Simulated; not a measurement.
**MnO$_{2}$: experiment and calculation**

**The experiment to reproduce.**

From “Micromotors of MnO2 for the Recovery of Microplastics”, 2024, pmc:10821339, for a powder of MnO2: lattice constant a 4.4001 ± 0.0001 Å; lattice constant c 2.8739 ± 0.0001 Å.

The runs below are set against these values where they give the same quantity.

Method: DFT PBE, scalar-relativistic, plane waves, PAW.

Settings: cutoff 420 eV, Γ-centred mesh 8×8×12 on the computed 6-atom cell, Gaussian smearing of 0.10 eV; collinear spin from starting moments 2.63 2.63 0 0 0 0 μB.

Relaxed structure, symmetry kept:

```cif
data_structure
_symmetry_space_group_name_H-M 'P4_2/mnm'
_symmetry_Int_Tables_number 136
_cell_length_a 4.4497
_cell_length_b 4.4497
_cell_length_c 2.8771
_cell_angle_alpha 90.000
_cell_angle_beta 90.000
_cell_angle_gamma 90.000
_cell_volume 56.96
loop_
_atom_site_label
_atom_site_type_symbol
_atom_site_symmetry_multiplicity
_atom_site_Wyckoff_symbol
_atom_site_fract_x
_atom_site_fract_y
_atom_site_fract_z
_atom_site_occupancy
Mn1 Mn 2 a 0.00000 0.00000 0.00000 1
O1 O 4 f 0.30545 0.30545 0.00000 1
```

| Property | Result |
| --- | --- |
| Space group | P4_2/mnm (No. 136) |
| Volume per atom | 9.49 Å³ |
| Formation energy from the elements' standard states (uncorrected) | -1.641 eV/atom |
| Kohn–Sham band gap | none (metal) |
| Density of states at the Fermi level | 0.04 states/eV per cell (so small that it hangs on the mesh: a semimetal, or crossings between mesh points) |
| Löwdin character within 0.5 eV of the Fermi level | Mn 3d 59 %, O 2p 38 % |
| Bader charges (e) | Mn (2 in the cell) 1.92, O (4 in the cell) -0.96 |
| Total moment | 6.00 μB per cell |
| Site moments (μB; atoms counted from 1 over the whole cell) | Mn (atom 1) 2.39, Mn (atom 2) 2.39, O (atom 3) 0.10, O (atom 4) 0.10, O (atom 5) 0.10, O (atom 6) 0.10 |

The run saw a state lower than the one given here. Moments started parallel, and an antiferromagnetic order may lie lower.

Only this magnetic start was tried.

A measured lattice constant a of MnO2 is 4.4001 Å (powder; the paper above); the calculated 4.450 Å misses it by +1.1 %. Against the measured lattice constant c of MnO2, 2.8739 Å (powder; the paper above), the calculated 2.877 Å is off by +0.1 %. The calculation is for 0 K without zero-point motion. The calculated magnetic order may not be the real one, and cell, gap and energy hang on it, so these differences aren't the functional's alone.

Run times: 3 timed runs behind this (inputs of 2 to 29 atoms) needed 39 to 96 s of wall time each, on 1 to 10 threads of Arm Neoverse V2 or Intel Xeon Platinum 8259CL (Skylake/Cascade Lake), where recorded. Launch command of the longest: `dft run input.yaml --threads 10 --pin off --max-ram 40960MiB --backend cpu --events-out ev --progress --plain --runs-dir out`. Some hosts were shared, and the program was a development build.
